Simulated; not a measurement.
A calculation with the unnamed code. Plane-wave DFT: an element X is put into a periodic supercell of the crystal below and the atoms relax. X is one of the candidates, and is told by the neutral defect's formation energy over the elements (uncorrected), its moments where the run had spin, and its relaxed neighbours, eight at most.

```
cell
1.0
     4.1948    0.0000    0.0000
    -2.0974    3.6328    0.0000
     0.0000    0.0000    7.0132
Eu Al Si
1 2 2
Direct
  0.0000 0.0000 0.0000
  0.3333 0.6667 0.6338
  0.6667 0.3333 0.3662
  0.3333 0.6667 0.2651
  0.6667 0.3333 0.7349
```

| quantity | value |
| --- | --- |
| host atoms in supercell | 20 |
| functional | PBE |
| wave cutoff | 420 eV |
| k mesh | 3, 3, 3 |
| k shift | 0, 0, 0 mesh steps |
| gaussian smearing | 0.05 eV |
| start displacement | 0.05 angstrom |
| electrons started on | no chosen atoms |
| candidate elements | Ca, Sc, Sr, Ba, Gd, Lu |
| found formation energy | 0.585 eV |
| found moment change of cell | 7.45 muB |
| found absolute moment of cell | 35.59 muB |
| found largest move from host sites | 0.197 angstrom |
| found added atom moment | 6.94 muB |

```json
{"supercell vector": "A", "supercell times a (host cell vectors)": "0", "supercell times b (host cell vectors)": "0", "supercell times c (host cell vectors)": "-1"}
{"supercell vector": "B", "supercell times a (host cell vectors)": "2", "supercell times b (host cell vectors)": "0", "supercell times c (host cell vectors)": "0"}
{"supercell vector": "C", "supercell times a (host cell vectors)": "-2", "supercell times b (host cell vectors)": "-2", "supercell times c (host cell vectors)": "0"}
```

```
change element  change kind  change place a (host cell vectors)  change place b (host cell vectors)  change place c (host cell vectors)
             X        on Al                              1.3333                             -0.3333                             -0.3662
```

```tsv
found neighbour element	found neighbour distance (angstrom)
Si	2.694
Si	2.694
Si	2.694
Si	2.748
Al	3.062
Al	3.062
Al	3.063
```

Q: Which element is X?

A: Gd.

Caveats: 4f shell without a U, which puts 4f levels too near the Fermi level; open f or d shells may hold a state above the lowest; one random start near the defect, so other minima are possible; the supercell is small.

Wall time of the runs: PBE cell relaxation (5 atoms), 27 s; PBE single point (20 atoms), 29 s; PBE relaxation (20 atoms), 5.5 min. They ran on 8 threads of Arm Neoverse N1. Launch command: `dft run input.yaml --threads 8 --pin off --max-ram 14336MiB --backend cpu --events-out ev --progress --plain --runs-dir out`. The times give a sense of scale, and aren't a controlled comparison. The machines were shared with other jobs. The program was a development build.
